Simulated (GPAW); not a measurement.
Crystal: ZrS2.

```
Zr S
1.0
     3.69138    0.00000    0.00000
    -1.84569    3.19683    0.00000
     0.00000    0.00000    6.04108
Zr S
1 2
Direct
  0.00000 0.00000 0.00000
  0.33333 0.66667 0.23791
  0.66667 0.33333 0.76209
```

The cell is a database's computed one.

- Program: GPAW 26.7.0
- Task: relaxation of cell and atoms
- Functional: PBE
- Potentials or basis: GPAW PAW data sets (gpaw-data 1.2.1)
- Cutoff: 600 eV
- Basis: pw
- k mesh: 8 × 8 × 5
- Occupations: fermi-dirac, width 0.05 eV
- Spin: no spin polarisation

At the start: pressure 0.2 GPa; volume 23.76 Å³/atom.

**Question.** How do energy, volume and symmetry change on relaxing?

**Answer.** Over 11 steps the energy falls by 5.1 meV/atom and the volume is 25.57 Å³/atom (+7.6 %); space group P-3m1 (No. 164, to 0.05 Å).

The path:
```csv
step,energy change (eV),largest force (eV/Å),pressure (GPa),volume (Å³)
1,0.0000,0.0159,0.18,71.29
2,-0.0003,0.0063,0.14,71.32
3,-0.0027,0.1076,-0.23,71.65
4,-0.0031,0.1103,-0.18,71.69
5,-0.0048,0.0728,0.28,71.81
6,-0.0053,0.0452,0.45,71.87
7,-0.0062,0.0031,0.68,72.11
8,-0.0078,0.0516,0.83,72.68
9,-0.0108,0.0894,0.80,73.94
10,-0.0137,0.0741,0.47,75.56
11,-0.0152,0.0235,0.11,76.72
```

Final structure:
```cif
data_structure
_symmetry_space_group_name_H-M 'P 1'
_symmetry_Int_Tables_number 1
_cell_length_a 3.6811
_cell_length_b 3.6811
_cell_length_c 6.5379
_cell_angle_alpha 90.000
_cell_angle_beta 90.000
_cell_angle_gamma 120.000
_cell_volume 76.72
loop_
_atom_site_label
_atom_site_type_symbol
_atom_site_fract_x
_atom_site_fract_y
_atom_site_fract_z
_atom_site_occupancy
Zr1 Zr 0.00000 0.00000 0.00000 1
S1 S 0.33333 0.66667 0.22102 1
S2 S 0.66667 0.33333 0.77898 1
```

Caveat: the real-space grid changes only in steps as the cell moves; this functional lacks dispersion, which binds the layers, so the pressure and a relaxed spacing across them are unreliable.

Cost: the PBE cell relaxation behind this (3 atoms in its input) took 6.3 min on one thread of Arm Neoverse V2. The host was shared with other jobs, which can slow a run.
